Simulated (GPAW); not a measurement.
The system is LiF (Griceite).

```
F Li
1.0
     0.00000    2.01400    2.01400
     2.01400    0.00000    2.01400
     2.01400    2.01400    0.00000
F Li
1 1
Direct
  0.50000 0.50000 0.50000
  0.00000 0.00000 0.00000
```

| Property | Result |
| --- | --- |
| Program | GPAW 26.7.0 |
| Task | relaxation of cell and atoms |
| Functional | PBEsol |
| Dispersion | D3 |
| Potentials or basis | PAW data sets generated in the run's folder for this functional |
| Cutoff | 800 eV |
| Basis | pw |
| k mesh | 11 × 11 × 11 |
| Occupations | fermi-dirac, width 0.05 eV |
| Spin | no spin polarisation |

At the start: pressure -5.3 GPa; volume 8.17 Å³/atom.

Q: Where does the relaxation end?

A: Over 4 steps the energy falls by 3.1 meV/atom and the volume is 7.59 Å³/atom (-7.1 %); space group Fm-3m (No. 225, to 0.05 Å).

Step by step:
```
step  energy change (eV)  largest force (eV/Å)  pressure (GPa)  volume (Å³)
   1              0.0000                0.0000           -5.29        16.34
   2             -0.0017                0.0000           -4.94        16.24
   3             -0.0047                0.0000            0.54        15.08
   4             -0.0062                0.0000           -0.05        15.19
```

Final structure:
```cif
data_structure
_symmetry_space_group_name_H-M 'P 1'
_symmetry_Int_Tables_number 1
_cell_length_a 2.7796
_cell_length_b 2.7796
_cell_length_c 2.7796
_cell_angle_alpha 60.000
_cell_angle_beta 60.000
_cell_angle_gamma 60.000
_cell_volume 15.19
loop_
_atom_site_label
_atom_site_type_symbol
_atom_site_fract_x
_atom_site_fract_y
_atom_site_fract_z
_atom_site_occupancy
F1 F 0.50000 0.50000 0.50000 1
Li1 Li 0.00000 0.00000 0.00000 1
```

Caveat: the data sets keep Ga 3d, Li 1s and Be 1s frozen, and some such compounds lay over 1.5 % in volume off other programs; the real-space grid changes only in steps as the cell moves.

Cost: the PBEsol+D3 cell relaxation behind this (2 atoms in its input) took 36 s of wall time on one thread of Arm Neoverse V1. The host was shared, so the time is rough.
